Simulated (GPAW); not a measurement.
# TiS3 (P2_1/m) in GPAW: further runs

Runs on TiS3. Level: LDA+U. Tasks: single point.

Everything below comes from runs of GPAW 26.7.0. Logs are shortened: lines on timing, memory, paths and dates and some standing lists are left out, and cuts for length are marked. The log counts tension as positive stress, the text compression.

## 1. Starting point

It takes space group P2_1/m (No. 11, monoclinic). Conventional cell: a = 4.948 Å, b = 3.379 Å, c = 8.748 Å, α = 90.00°, β = 97.62°, γ = 90.00°. Around Ti (site symmetry m) lie 8 S at 2.44 to 2.64 Å. S (site symmetry m) has 1 S at 2.12 Å as nearest neighbours. S (site symmetry m) has 4 Ti at 2.44 to 2.64 Å as nearest neighbours. S (site symmetry m) is surrounded by 1 S at 2.12 Å.

## 2. Single point, LDA+U

Input file run.py:

```python
from ase import Atoms
from ase.dft.bandgap import bandgap
from ase.io import write
from ase.units import Bohr, GPa
from gpaw import GPAW, PW
from gpaw.elf import elf_from_dft_calculation

atoms = Atoms(['Ti', 'Ti', 'S', 'S', 'S', 'S', 'S', 'S'],
              cell=[[4.9476, 0.0, 0.0],
                    [0.0, 3.3787, 0.0],
                    [-1.159538379, 0.0, 8.6707107643]],
              scaled_positions=[[0.7128, 0.75, 0.849],
                                [0.2872, 0.25, 0.151],
                                [0.1117, 0.75, 0.327],
                                [0.8883, 0.25, 0.673],
                                [0.2399, 0.75, 0.9486],
                                [0.7601, 0.25, 0.0514],
                                [0.5386, 0.75, 0.3236],
                                [0.4614, 0.25, 0.6764]],
              pbc=True)

calc = GPAW(mode=PW(600),
            xc='LDA',
            kpts={'size': (5, 6, 3), 'gamma': True},
            occupations={'name': 'fermi-dirac', 'width': 0.05},
            setups={'Ti': ':d,4.0'},
            nbands=53,
            convergence={'density': 1e-05, 'energy': 1e-05},
            maxiter=150,
            txt='gpaw.txt')
atoms.calc = calc
energy = atoms.get_potential_energy()
forces = atoms.get_forces()
stress = atoms.get_stress()
calc.write('gs.gpw')
write('result.traj', atoms)
print(f'Energy: {energy:.6f} eV')
print('Forces (eV/A):')
print(forces.round(4))
print('Stress (GPa):', (stress / GPa).round(3))
print('Fermi level:', round(calc.get_fermi_level(), 4), 'eV')
print(f'Gap: {bandgap(calc)[0]:.4f} eV, direct: {bandgap(calc, direct=True)[0]:.4f} eV')

# fields on the real-space grid
write('density.cube', atoms, data=calc.get_pseudo_density() * Bohr**3)
write('potential.cube', atoms, data=calc.get_electrostatic_potential())
write('elf.cube', atoms, data=elf_from_dft_calculation(calc).data)
```

Potentials or basis: the program's PAW data sets (release 1.2.1) made for this functional, pw.

Started as:

```bash
OMP_NUM_THREADS=1 python run.py
```

gpaw.txt:

```text
__  _  _
 | _ |_)|_||  |
 |__||  | ||/\| - 26.7.0

Input parameters:
  mode=PW(ecut=600.0),
  convergence={'density': 1e-05, 'energy': 1e-05},
  kpts=MonkhorstPack(size=(5, 6, 3), gamma=True),
  maxiter=150,
  nbands=53,
  occupations=Occupations(name='fermi-dirac', width=0.05),
  setups={'Ti': ':d,4.0'},
  xc=XC(name='LDA')

Diagonalizing LCAO Hamiltonian
Converting LCAO to pw mode

        S
              Ti

           S    S

        S    S

          Ti
                S

Atoms  # Å, Bohr magnetons
|   | symbol |        x |        y |        z |    initial magnetic moments |
|---|--------|----------|----------|----------|-----------------------------|
| 0 |     Ti | 2.542201 | 2.534025 | 7.361433 | ( 0.0000,  0.0000,  0.0000) |
| 1 |     Ti | 1.245860 | 0.844675 | 1.309277 | ( 0.0000,  0.0000,  0.0000) |
| 2 |      S | 0.173478 | 2.534025 | 2.835322 | ( 0.0000,  0.0000,  0.0000) |
| 3 |      S | 3.614584 | 0.844675 | 5.835388 | ( 0.0000,  0.0000,  0.0000) |
| 4 |      S | 0.086991 | 2.534025 | 8.225036 | ( 0.0000,  0.0000,  0.0000) |
| 5 |      S | 3.701070 | 0.844675 | 0.445675 | ( 0.0000,  0.0000,  0.0000) |
| 6 |      S | 2.289551 | 2.534025 | 2.805842 | ( 0.0000,  0.0000,  0.0000) |
| 7 |      S | 1.498511 | 0.844675 | 5.864869 | ( 0.0000,  0.0000,  0.0000) |

Unit cell  # Å
| periodic |         x |        y |        z |  lengths |    angles |
|----------|-----------|----------|----------|----------|-----------|
|      yes |  4.947600 | 0.000000 | 0.000000 | 4.947600 | 90.000000 |
|      yes |  0.000000 | 3.378700 | 0.000000 | 3.378700 | 97.617000 |
|      yes | -1.159538 | 0.000000 | 8.670711 | 8.747900 | 90.000000 |

Number of symmetries: 2
Symmetry operations  # r_c * U_cc + t_c -> r_c
|   | kind |            matrix            |
|---|------|------------------------------|
| 0 |  E   |  1, 0, 0,  0, 1, 0,  0, 0, 1 |
| 1 |  i   | -1, 0, 0,  0,-1, 0,  0, 0,-1 |

BZ-sampling:
  Number of BZ points: 90
  Number of IBZ points: 46

  Monkhorst-Pack size: [5, 6, 3]
  Monkhorst-Pack shift: [0.0, 0.08333333333333333, 0.0]

K-points  # in reciprocal-cell coordinates
|     |                                coordinates |     weight |
|-----|--------------------------------------------|------------|
|   0 | (  0.00000000,   0.00000000,   0.00000000) | 0.01111111 |
|   1 | (  0.00000000,   0.00000000,   0.33333333) | 0.02222222 |
|   2 | (  0.00000000,   0.16666667,  -0.33333333) | 0.02222222 |
|   3 | (  0.00000000,   0.16666667,   0.00000000) | 0.02222222 |
|   4 | (  0.00000000,   0.16666667,   0.33333333) | 0.02222222 |
|   5 | (  0.00000000,   0.33333333,  -0.33333333) | 0.02222222 |
|   6 | (  0.00000000,   0.33333333,   0.00000000) | 0.02222222 |
|   7 | (  0.00000000,   0.33333333,   0.33333333) | 0.02222222 |
|   8 | (  0.00000000,   0.50000000,   0.00000000) | 0.01111111 |
|   9 | (  0.00000000,   0.50000000,   0.33333333) | 0.02222222 |
| ... |                                            |            |
|  45 | (  0.40000000,   0.50000000,   0.33333333) | 0.02222222 |

Plane wave coefficients: 4861
Cutoff: 600.0 eV

Spin-components: 1 (collinear spins)
Bands:           53
Projectors:      42
Spin-degeneracy: 2
Datatype:        complex128

Parallelization:
  kpt:    1
  domain: 1
  band:   1

Density:
  Valence electrons: 60.0
  Components: 1
  Grid points: [28 20 50]
  Charge: 0.0  # |e|

Potential:
  Grid points: [28 20 50]

species:
  Ti:
    name:    Titanium
    Z:       22.0
    valence: 12
    core:    10
    charge:  0.0  # [|e|]
    Hubbard: {U: 4.0,  # eV
              l: 2,
              scale: True}
    compensation charges:
      type: gauss
      rc: 0.38  # [Å]
      lmax: 2
    cutoffs:
      filter: 2.23  # [Å]
      core: 1.02  # [Å]
    projectors
    | kind |    occ | energy [eV] | rcut [Å] |
    |------|--------|-------------|----------|
    |   3s |  2.000 |     -62.257 |    1.270 |
    |   4s |  2.000 |      -4.593 |    1.270 |
    |   3p |  6.000 |     -38.791 |    1.058 |
    |   4p |  0.000 |      -1.536 |    1.058 |
    |   3d |  2.000 |      -4.463 |    1.058 |
    |    d |        |      22.748 |    1.058 |

    Using partial waves for Ti as LCAO basis

  S:
    name:    Sulfur
    Z:       16.0
    valence: 6
    core:    10
    charge:  0.0  # [|e|]
    compensation charges:
      type: gauss
      rc: 0.24  # [Å]
      lmax: 2
    cutoffs:
      filter: 1.77  # [Å]
      core: 1.66  # [Å]
    projectors
    | kind |    occ | energy [eV] | rcut [Å] |
    |------|--------|-------------|----------|
    |   3s |  2.000 |     -17.278 |    0.974 |
    |   3p |  4.000 |      -7.106 |    0.979 |
    |    s |        |       9.933 |    0.974 |
    |    p |        |      20.105 |    0.979 |
    |    d |        |       0.000 |    0.900 |

    Using partial waves for S as LCAO basis

Reference energy: -111295.401779  # eV

eigensolver:
  PPCG
  Converge bands: occupied
  niter=2

density mixing:
  MSR1-Mixer
  Pratt-step length: 0.05
  Maximum mixing coefficient: 0.75
  Old densities: 10
  SVD Regularization: 0.005
  Good broyden scale: 1.0
  Trust region scale: 1.0
  Backstep threshold: 4.0
  History deletion threshold: 6.0
  Fourier metric: weight=20.0, sigma=0.015

occupation numbers:
  Fermi-Dirac:
    width: 0.0500  # eV

poisson solver:
  ecut: 4800.0  # eV

xc functional:
  name: None

convergence criteria:
[... 6 lines left out ...]
|iter     | |      energy | eigst |  dens |
|---------|-|-------------|-------|-------|
|iter:   1| |  -47.341822 | +0.47 |       |
|iter:   2| |  -46.980602 | -1.02 | -1.01 |
|iter:   3| |  -45.726994 | -0.96 | -1.09 |
|iter:   4| |  -45.345190 | -1.73 | -1.31 |
|iter:   5| |  -45.326510 | -2.96 | -1.61 |
|iter:   6| |  -45.336963 | -2.91 | -1.87 |
|iter:   7| |  -45.337110 | -4.00 | -2.62 |
|iter:   8| |  -45.337363c| -4.93 | -2.99 |
|iter:   9| |  -45.337402c| -5.60 | -3.41 |
|iter:  10| |  -45.337413c| -6.23 | -3.91 |
|iter:  11| |  -45.337414c| -7.28 | -4.36 |
|iter:  12| |  -45.337414c| -7.84c| -4.92 |
|iter:  13| |  -45.337414c| -8.21c| -5.41c|

Converged in 13 steps
Energy contributions relative to reference atoms: (reference = -111295.401779)

Energy contributions:
  Kinetic:          36.258719
  Coulomb:         -40.908790
  Zero:              0.797863
  External:          0.000000
  Xc:              -41.485155
  Entropy:          -0.000102
  Spinorbit:         0.000000
  ----------------------------
  Free energy:     -45.337465
  Extrapolated:    -45.337414

dipole moment: (0.000002, 0.000002, 0.000005)  # |e|*Ang

Fermi level: 6.702
Eigenvalues  # (at kpt = [0.000, 0.000, 0.000])
| band index |      eig [eV] | occ [0-2] |
|------------|---------------|-----------|
|          0 |       -51.461 |     2.000 |
|        ... |               |           |
|         22 |         4.085 |     2.000 |
|         23 |         4.984 |     2.000 |
|         24 |         5.404 |     2.000 |
|         25 |         5.499 |     2.000 |
|         26 |         5.826 |     2.000 |
|         27 |         5.975 |     2.000 |
[... 8 lines left out ...]
|         36 |         9.256 |     0.000 |
|         37 |         9.323 |     0.000 |
|        ... |               |           |
|         52 |        16.983 |     0.000 |

Gap: 0.633 eV
Transition (v -> c):
  (s=0, k=0, n=29, [0.00, 0.00, 0.00]) -> (s=0, k=1, n=30, [0.00, 0.00, 0.33])
Direct/indirect transitions are different
Direct gap: 0.650 eV
Transition at: (s=0, k=1, n=29, [0.00, 0.00, 0.33])

Forces  # eV/Ang
|        x |        y |        z |
|----------|----------|----------|
|  0.19301 | -0.00000 | -0.56260 |  # Ti   0
| -0.19301 |  0.00000 |  0.56260 |  # Ti   1
|  0.97502 | -0.00000 | -0.27782 |  # S    2
| -0.97502 |  0.00000 |  0.27782 |  # S    3
| -0.12455 |  0.00000 | -0.01007 |  # S    4
|  0.12455 | -0.00000 |  0.01007 |  # S    5
| -0.83093 | -0.00000 | -0.13920 |  # S    6
|  0.83093 |  0.00000 |  0.13920 |  # S    7

Stress tensor  # eV/Ang^3
|         x |         y |         z |
|-----------|-----------|-----------|
|  0.040229 | -0.000000 | -0.003171 |
| -0.000000 |  0.008209 |  0.000000 |
| -0.003171 |  0.000000 |  0.010925 |

# Writing to gs.gpw (mode='')
```

Wall time 4.9 min (1 thread of Arm Neoverse V1, shared host); peak memory 0.43 GiB.

Results:

* Free energy: -45.3375 eV
* Pressure: -3.2 GPa
* Largest force: 1.014 eV/Å
* Band gap on the k mesh: 0.63 eV, indirect (least direct gap 0.65 eV)

Forces on the atoms (eV/Å):
```
Ti   0.193  0.000 -0.563
Ti  -0.193  0.000  0.563
S    0.975  0.000 -0.278
S   -0.975  0.000  0.278
S   -0.125  0.000 -0.010
S    0.125  0.000  0.010
S   -0.831  0.000 -0.139
S    0.831  0.000  0.139
```

Stress tensor (GPa, compression positive):
```
-6.45  0.00  0.51
 0.00 -1.32  0.00
 0.51  0.00 -1.75
```

Levels at points of the mesh, in eV from the valence-band top:
```csv
k point,band 26,band 27,band 28,band 29,band 30,band 31,band 32,band 33,band 34,band 35
"(0.00, 0.00, 0.00)",-0.89,-0.56,-0.41,-0.12,0.00,0.72,1.14,2.36,2.56,2.62
"(0.00, 0.50, 0.00)",-2.57,-2.29,-2.29,-1.16,-1.16,2.22,2.22,2.68,2.68,2.84
```

Caveat: an odd mesh through Γ misses points on the zone boundary, where band edges often lie; forces of over 1 eV/Å show positions far from the minimum, so gaps and moduli don't describe the material at rest.

## 3. Single point, LDA+U

Input file run.py:

```python
from ase.dft.bandgap import bandgap
from ase.io import read, write
from ase.units import GPa
from gpaw import GPAW, PW

atoms = read('POSCAR')

calc = GPAW(mode=PW(600),
            xc='LDA',
            kpts={'size': (5, 6, 3), 'gamma': True},
            occupations={'name': 'fermi-dirac', 'width': 0.05},
            setups={'Ti': ':d,5.0'},
            nbands=53,
            convergence={'density': 1e-05, 'energy': 1e-05},
            maxiter=150,
            txt='gpaw.txt')
atoms.calc = calc
energy = atoms.get_potential_energy()
forces = atoms.get_forces()
stress = atoms.get_stress()
calc.write('gs.gpw')
write('result.traj', atoms)
print(f'Energy: {energy:.6f} eV')
print('Forces (eV/A):')
print(forces.round(4))
print('Stress (GPa):', (stress / GPa).round(3))
print('Fermi level:', round(calc.get_fermi_level(), 4), 'eV')
print(f'Gap: {bandgap(calc)[0]:.4f} eV, direct: {bandgap(calc, direct=True)[0]:.4f} eV')
```

Input file POSCAR:

```
TiS3
1.0
    4.9476000000      0.0000000000      0.0000000000
    0.0000000000      3.3787000000      0.0000000000
   -1.1595383790      0.0000000000      8.6707107643
Ti S
2 6
Direct
    0.7128000000      0.7500000000      0.8490000000
    0.2872000000      0.2500000000      0.1510000000
    0.1117000000      0.7500000000      0.3270000000
    0.8883000000      0.2500000000      0.6730000000
    0.2399000000      0.7500000000      0.9486000000
    0.7601000000      0.2500000000      0.0514000000
    0.5386000000      0.7500000000      0.3236000000
    0.4614000000      0.2500000000      0.6764000000
```

Potentials or basis: the program's PAW data sets (release 1.2.1) made for this functional, pw.

Started as:

```bash
OMP_NUM_THREADS=1 python run.py
```

It took 4.9 min on 1 thread of Arm Neoverse V1, shared host; peak memory 0.43 GiB.

It converged, with:

```yaml
Free_energy: -43.8803 eV
Pressure: -2.6 GPa
Largest_force: 0.965 eV/Å
Band_gap_on_the_k_mesh: 0.71 eV, indirect (least direct gap 0.76 eV)
```

Forces in eV/Å, atoms in the order of the input:
```
Ti   0.191  0.000 -0.554
Ti  -0.191  0.000  0.554
S    0.933  0.000 -0.246
S   -0.933  0.000  0.246
S   -0.131  0.000 -0.030
S    0.131  0.000  0.030
S   -0.789  0.000 -0.105
S    0.789  0.000  0.105
```

Stress tensor (GPa, compression positive):
```
-5.88  0.00  0.51
 0.00 -0.68  0.00
 0.51  0.00 -1.31
```

Levels at points of the mesh, in eV from the valence-band top:
```tsv
k point	band 27	band 28	band 29	band 30	band 31	band 32	band 33	band 34
(0.00, 0.00, 0.00)	-0.56	-0.42	-0.14	0.00	0.82	1.28	2.40	2.62
(0.00, 0.50, 0.00)	-2.33	-2.33	-1.17	-1.17	2.29	2.29	2.83	2.83
```

Caveat: an odd mesh through Γ misses points on the zone boundary, where band edges often lie.
